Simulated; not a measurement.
## GdSi3Ir with kpoints.KSPACING, scf.max_iter changed

All numbers are calculated (PBE, collinear spin, no spin-orbit coupling; PAW set soft_2, 420 eV, k-mesh 10×10×10), not measured. These are the settings of the reference run.

Cell:

```cif
data_structure
_symmetry_space_group_name_H-M 'P 1'
_symmetry_Int_Tables_number 1
_cell_length_a 5.7493
_cell_length_b 5.7493
_cell_length_c 5.7493
_cell_angle_alpha 137.051
_cell_angle_beta 137.051
_cell_angle_gamma 62.360
_cell_volume 87.16
loop_
_atom_site_label
_atom_site_type_symbol
_atom_site_fract_x
_atom_site_fract_y
_atom_site_fract_z
_atom_site_occupancy
Gd1 Gd 0.00164 0.00164 0.00000 1
Ir1 Ir 0.34616 0.34616 0.00000 1
Si1 Si 0.58454 0.58454 0.00000 1
Si2 Si 0.23459 0.73459 0.50000 1
Si3 Si 0.73459 0.23459 0.50000 1
```

The reference run of this cell is solved again as a single point with these keys changed:

| key | reference run | changed run |
| --- | --- | --- |
| kpoints.KSPACING | not typed | 400 |
| scf.max_iter | not typed | 60 |

Task: How far do the results move?

Result: It is refused before the calculation starts. Message: Error: YAML parse error: error: line 16 column 3: unknown field `KSPACING`, expected one of mp_grid, list, band_path, initial_grid, further_shifts
  --> <input>:16:3
   |
14 | kpoints:
15 |   mp_grid: { grid: [10, 10, 10] }
16 |   KSPACING: 400
   |   ^ unknown field `KSPACING`, expected one of mp_grid, list, band_path, initial_grid, further_shifts
17 | hamiltonian:
18 |   xc: pbe
   |
